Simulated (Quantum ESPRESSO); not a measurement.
Ca2AsI:

```
I As Ca
1.0
     2.19850    1.26930    7.43000
    -2.19850    1.26930    7.43000
     0.00000   -2.53861    7.43000
I As Ca
1 1 2
Direct
  0.00000 0.00000 0.00000
  0.50000 0.50000 0.50000
  0.76870 0.76870 0.76870
  0.23130 0.23130 0.23130
```

```yaml
Program: Quantum ESPRESSO 7.5
Task: single point
Functional: PBE
Potentials_or_basis: SSSP 1.3 efficiency PBE
Cutoff: 748 eV
Density_cutoff: 5987 eV
k_mesh: 7 × 7 × 7
Occupations: fermi-dirac, width 0.05 eV
Spin: no spin polarisation
```

On this cell: pressure 0.3 GPa; largest force under 0.003 eV/Å; band gap on the k mesh 1.57 eV, indirect (least direct gap 1.87 eV).

The same run follows on a disturbed copy (atoms moved at random, drawn with an rms of 0.05 Å):

```
I As Ca
1.0
     2.19850    1.26930    7.43000
    -2.19850    1.26930    7.43000
     0.00000   -2.53861    7.43000
I As Ca
1 1 2
Direct
  0.99914 0.99787 0.00489
  0.50544 0.49420 0.50036
  0.77943 0.76618 0.76245
  0.23657 0.21707 0.23866
```

Question: What changes?

Answer: The energy moves by +1.3 meV/atom; pressure 0.4 GPa; largest force 0.154 eV/Å; band gap on the k mesh 1.60 eV, indirect (least direct gap 1.88 eV).

Forces in eV/Å, atoms in the order of the input:
```
I    0.021  0.013 -0.029
As   0.052 -0.007  0.021
Ca  -0.012 -0.101 -0.098
Ca  -0.061  0.094  0.106
```

Stress tensor (GPa, compression positive):
```
 0.43 -0.03 -0.07
-0.03  0.20  0.27
-0.07  0.27  0.67
```

Caveats: spin-orbit coupling is left out, which moves the levels of the heavy elements; an odd mesh through Γ misses points on the zone boundary, where band edges often lie.

Timing: of two timed runs behind this (PBE single point; inputs of 4 atoms), the shorter took 6 min of wall time and the longer 24 min, on 2 threads of Arm Neoverse V1. Launch command: `OMP_NUM_THREADS=2 pw.x -in pw.in > pw.out`. The hosts were shared with other jobs.
